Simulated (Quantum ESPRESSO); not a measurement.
# BiO (R3m) in Quantum ESPRESSO: settings compared

The runs below take BiO through single point, with PBEsol, PBE.

Everything below comes from runs of Quantum ESPRESSO 7.5. Logs are shortened: lines on timing, memory, paths and dates and some standing lists are left out, and cuts for length are marked.

## Step 1: Starting point

Symmetry: R3m, No. 160, trigonal system. Conventional cell: a = 4.000 Å, b = 4.000 Å, c = 9.367 Å, α = 90.00°, β = 90.00°, γ = 120.00°. Around Bi (site symmetry 3m) lie 4 O at 2.41 to 2.44 Å. Around O (site symmetry 3m) lie 4 Bi at 2.41 to 2.44 Å.

The cell comes from a database or a generator and needn't be the stable form of this composition.

## Step 2: Single point, PBEsol

The input, pw.in:

```
&CONTROL
  calculation = 'scf'
  prefix = 'pwscf'
  outdir = './tmp'
  pseudo_dir = './pseudo'
  tprnfor = .true.
  tstress = .true.
  disk_io = 'low'
/
&SYSTEM
  ibrav = 0
  celldm(1) = 8
  nat = 2
  ntyp = 2
  ecutwfc = 84
  nbnd = 17
  occupations = 'smearing'
  smearing = 'fd'
  degauss = 0.00367493
/
&ELECTRONS
  conv_thr = 4d-10
  electron_maxstep = 120
  mixing_beta = 0.5
/
ATOMIC_SPECIES
Bi   208.9804 Bi.upf
O     15.9990 O.upf
CELL_PARAMETERS alat
  0.4724075653426   0.2727446350226   0.7375432613283
 -0.4724075653426   0.2727446350226   0.7375432613283
  0.0000000000000  -0.5454892700451   0.7375432613283
ATOMIC_POSITIONS crystal
Bi     0.0072720000    0.0072720000    0.0072720000
O      0.2677280000    0.2677280000    0.2677280000
K_POINTS automatic
8 8 8 0 0 0
```

The input, pp_density.in:

```
&INPUTPP
  prefix = 'pwscf'
  outdir = './tmp'
  filplot = 'density.dat'
  plot_num = 0
/
&PLOT
  nfile = 1
  filepp(1) = 'density.dat'
  iflag = 3
  output_format = 6
  fileout = 'density.cube'
/
```

The input, pp_potential.in:

```
&INPUTPP
  prefix = 'pwscf'
  outdir = './tmp'
  filplot = 'potential.dat'
  plot_num = 11
/
&PLOT
  nfile = 1
  filepp(1) = 'potential.dat'
  iflag = 3
  output_format = 6
  fileout = 'potential.cube'
/
```

The input, pp_elf.in:

```
&INPUTPP
  prefix = 'pwscf'
  outdir = './tmp'
  filplot = 'elf.dat'
  plot_num = 8
/
&PLOT
  nfile = 1
  filepp(1) = 'elf.dat'
  iflag = 3
  output_format = 6
  fileout = 'elf.cube'
/
```

Potentials or basis: PseudoDojo 0.4.1 SR PBEsol standard.

The run is started by

```sh
$ OMP_NUM_THREADS=1 mpirun -n 2 pw.x -nk 2 -in pw.in > pw.out
$ OMP_NUM_THREADS=1 mpirun -n 1 pp.x -in pp_density.in > pp_density.out
$ OMP_NUM_THREADS=1 mpirun -n 1 pp.x -in pp_potential.in > pp_potential.out
$ OMP_NUM_THREADS=1 mpirun -n 1 pp.x -in pp_elf.in > pp_elf.out
```

pw.out:

```text
This program is part of the open-source Quantum ESPRESSO suite
     for quantum simulation of materials; please cite
[... 13 lines left out ...]
     --------------------
     sticks:   dense  smooth     PW     G-vecs:    dense   smooth      PW
     Sum        1275    1275    381                30359    30359    4975

     Using Slab Decomposition

     bravais-lattice index     =            0
     lattice parameter (alat)  =       8.0000  a.u.
     unit-cell volume          =     291.9320 (a.u.)^3
     number of atoms/cell      =            2
     number of atomic types    =            2
     number of electrons       =        21.00
     number of Kohn-Sham states=           17
     kinetic-energy cutoff     =      84.0000  Ry
     charge density cutoff     =     336.0000  Ry
     scf convergence threshold =      4.0E-10
     mixing beta               =       0.5000
     number of iterations used =            8  plain     mixing
     Exchange-correlation= PBESOL
                           (   1   4  10   8   0   0   0)

     celldm(1)=   8.000000  celldm(2)=   0.000000  celldm(3)=   0.000000
     celldm(4)=   0.000000  celldm(5)=   0.000000  celldm(6)=   0.000000

     crystal axes: (cart. coord. in units of alat)
               a(1) = (   0.472408   0.272745   0.737543 )
               a(2) = (  -0.472408   0.272745   0.737543 )
               a(3) = (   0.000000  -0.545489   0.737543 )

     reciprocal axes: (cart. coord. in units 2 pi/alat)
               b(1) = (  1.058408  0.611072  0.451951 )
               b(2) = ( -1.058408  0.611072  0.451951 )
               b(3) = ( -0.000000 -1.222144  0.451951 )

     PseudoPot. # 1 for Bi read from file:
     Bi.upf
     Pseudo is Norm-conserving + core correction, Zval = 15.0
     Generated using ONCVPSP code by D. R. Hamann
     Using radial grid of 1472 points,  6 beta functions with:
                l(1) =   0
                l(2) =   0
                l(3) =   1
                l(4) =   1
                l(5) =   2
                l(6) =   2

     PseudoPot. # 2 for O  read from file:
     O.upf
     Pseudo is Norm-conserving + core correction, Zval =  6.0
     Generated using ONCVPSP code by D. R. Hamann
     Using radial grid of  936 points,  5 beta functions with:
                l(1) =   0
                l(2) =   0
                l(3) =   1
                l(4) =   1
                l(5) =   2

     atomic species   valence    mass     pseudopotential
     Bi               15.00   208.98040     Bi( 1.00)
     O                 6.00    15.99900     O ( 1.00)

      6 Sym. Ops. (no inversion) found

   Cartesian axes

     site n.     atom                  positions (alat units)
         1        Bi     tau(   1) = (   0.0000000   0.0000000   0.0160902  )
         2        O      tau(   2) = (  -0.0000000   0.0000000   0.5923829  )

     number of k points=    65  Fermi-Dirac smearing, width (Ry)=  0.0037
                       cart. coord. in units 2pi/alat
        k(    1) = (   0.0000000   0.0000000   0.0000000), wk =   0.0039062
        k(    2) = (  -0.0000000  -0.1527681   0.0564939), wk =   0.0234375
        k(    3) = (  -0.0000000  -0.3055361   0.1129877), wk =   0.0234375
        k(    4) = (  -0.0000000  -0.4583042   0.1694816), wk =   0.0234375
        k(    5) = (   0.0000000   0.6110722  -0.2259754), wk =   0.0117188
        k(    6) = (  -0.1323010  -0.0763840   0.1129877), wk =   0.0234375
[... 57 lines left out ...]
        k(   64) = (   0.9261071   0.3819201  -0.2259754), wk =   0.0234375
        k(   65) = (   0.0000000   0.0000000  -0.6779263), wk =   0.0039062

     Dense  grid:    30359 G-vectors     FFT dimensions: (  45,  45,  45)

     Initial potential from superposition of free atoms

     starting charge      20.9992, renormalised to      21.0000
     Starting wfcs are   13 randomized atomic wfcs +    4 random wfcs

     Self-consistent Calculation

     iteration #  1     ecut=    84.00 Ry     beta= 0.50
     Davidson diagonalization with overlap
     ethr =  1.00E-02,  avg # of iterations =  5.9

     total energy              =    -196.46008242 Ry
     estimated scf accuracy    <       0.64003289 Ry

     iteration #  2     ecut=    84.00 Ry     beta= 0.50
     Davidson diagonalization with overlap
     ethr =  3.05E-03,  avg # of iterations =  2.1
[... 43 lines left out ...]
     total energy              =    -196.73955291 Ry
     estimated scf accuracy    <       0.00000005 Ry

     iteration #  9     ecut=    84.00 Ry     beta= 0.50
     Davidson diagonalization with overlap
     ethr =  2.25E-10,  avg # of iterations =  1.1

     End of self-consistent calculation

          k = 0.0000 0.0000 0.0000 (  3761 PWs)   bands (ev):

   -13.8090 -13.8090 -13.7947 -13.7683 -13.7683  -9.6137  -0.4019   5.5690
     5.5690   5.8316  11.9982  11.9982  12.3023  15.2095  19.9306  19.9306
    20.3362

          k =-0.0000-0.1528 0.0565 (  3781 PWs)   bands (ev):

   -13.8179 -13.8054 -13.7912 -13.7679 -13.7676  -9.5209  -0.5605   5.4834
     5.5894   5.7533  11.1729  12.1372  12.3261  16.3417  19.3120  19.4081
    19.8813
[... 145 lines left out ...]
          k = 0.0000 0.4583-0.0000 (  3800 PWs)   bands (ev):

   -13.8645 -13.7900 -13.7859 -13.7587 -13.7520  -9.0441  -1.3133   4.8118
     4.9302   6.2708  10.0892  11.8759  12.6675  17.0244  18.8957  19.9108
    21.1863

          k = 0.0000 0.3055 0.0565 (  3805 PWs)   bands (ev):

   -13.8456 -13.7918 -13.7831 -13.7699 -13.7600  -9.3016  -0.9153   5.1014
     5.2602   6.1464  10.2153  12.2416  12.4256  17.0979  18.2170  20.3692
    21.0684

          k =-0.1323-0.0764 0.2825 (  3783 PWs)   bands (ev):

   -13.8444 -13.7882 -13.7867 -13.7734 -13.7593  -9.2865  -0.7822   5.0958
     5.1551   6.0549  10.0879  12.2649  12.2763  16.9028  18.0436  20.5008
    20.8628
[... 73 lines left out ...]
          k = 0.6615 0.0764-0.2825 (  3799 PWs)   bands (ev):

   -13.8968 -13.7874 -13.7696 -13.7576 -13.7387  -8.6954  -1.6123   3.6953
     4.5452   7.4474   9.4556  11.2855  12.8253  15.8290  19.9934  20.4968
    22.7866

          k = 0.6615-0.0764-0.2260 (  3796 PWs)   bands (ev):

   -13.8823 -13.7936 -13.7746 -13.7603 -13.7403  -8.7837  -1.5965   3.8073
     4.9517   6.9134  10.0860  11.2580  12.6930  16.6326  19.1972  20.1582
    22.1784

          k = 0.5292 0.3055-0.2825 (  3801 PWs)   bands (ev):

   -13.9169 -13.7913 -13.7496 -13.7453 -13.7451  -8.7013  -1.5841   4.2585
     4.2939   7.1517   8.4701  12.5046  13.0391  14.8317  19.0508  22.6825
    23.5311
[... 25 lines left out ...]
          k = 0.0000 0.9166-0.0000 (  3787 PWs)   bands (ev):

   -13.8714 -13.7882 -13.7762 -13.7674 -13.7500  -8.8971  -1.2606   3.9857
     5.0208   6.5042  10.1625  11.0970  12.6318  17.5454  18.7174  19.4134
    21.8758

          k = 0.0000 0.7638 0.0565 (  3782 PWs)   bands (ev):

   -13.8836 -13.7850 -13.7716 -13.7561 -13.7557  -8.7586  -1.5041   3.8171
     4.7500   6.8479  10.2134  10.8074  12.8405  16.6892  19.6388  19.9401
    22.1958

          k = 0.0000 0.6111 0.1130 (  3808 PWs)   bands (ev):

   -13.8906 -13.7837 -13.7694 -13.7586 -13.7482  -8.7875  -1.5364   4.1124
     4.5880   6.9222   9.5873  11.5154  12.9033  16.0290  19.8246  20.8029
    21.9340

          k =-0.1323-0.0764 0.4520 (  3768 PWs)   bands (ev):

   -13.8684 -13.7909 -13.7872 -13.7615 -13.7460  -9.0137  -1.0427   4.5792
     4.9195   5.9987   9.9919  11.9573  12.3424  16.7797  18.3953  20.2435
    21.3228
[... 73 lines left out ...]
          k = 0.0000 0.0000-0.6779 (  3792 PWs)   bands (ev):

   -13.8815 -13.7971 -13.7971 -13.7403 -13.7403  -8.8596  -1.1808   4.7648
     5.0345   5.0345  10.3448  12.1939  12.1939  16.2436  19.5596  19.5596
    20.3918

     the Fermi energy is     9.9391 ev

!    total energy              =    -196.73955292 Ry
     estimated scf accuracy    <          3.1E-10 Ry
     smearing contrib. (-TS)   =      -0.00079291 Ry
     internal energy E=F+TS    =    -196.73876000 Ry

     The total energy is F=E-TS. E is the sum of the following terms:
     one-electron contribution =     -62.02429690 Ry
     hartree contribution      =      43.73324860 Ry
     xc contribution           =     -51.04635680 Ry
     ewald contribution        =    -127.40135491 Ry

     convergence has been achieved in   9 iterations

     Forces acting on atoms (cartesian axes, Ry/au):

     atom    1 type  1   force =    -0.00000000    0.00000000    0.00135059
     atom    2 type  2   force =     0.00000000   -0.00000000   -0.00135059

     Total force =     0.001910     Total SCF correction =     0.000028

     Computing stress (Cartesian axis) and pressure

          total   stress  (Ry/bohr**3)                   (kbar)     P=      -26.26
  -0.00018050  -0.00000000  -0.00000000          -26.55       -0.00       -0.00
  -0.00000000  -0.00018050   0.00000000           -0.00      -26.55        0.00
   0.00000000   0.00000000  -0.00017464            0.00        0.00      -25.69

=------------------------------------------------------------------------------=
   JOB DONE.
=------------------------------------------------------------------------------=
```

Wall time 44 s (2 MPI ranks of AMD EPYC 7R43 (Zen 3), shared host); peak memory 0.22 GiB.

Results:

* Free energy: -2676.7780 eV
* Pressure: -2.6 GPa
* Largest force: 0.035 eV/Å
* Band gap on the k mesh: none (metal or under the smearing width)

Forces in eV/Å, atoms in the order of the input:
```
Bi   0.000  0.000  0.035
O    0.000  0.000 -0.035
```

Caveat: spin-orbit coupling is left out, which moves the levels of the heavy elements; an odd number of electrons without spin polarisation forces a metal; a magnetic or distorted state may lie lower.

[end of part 1 of 2]
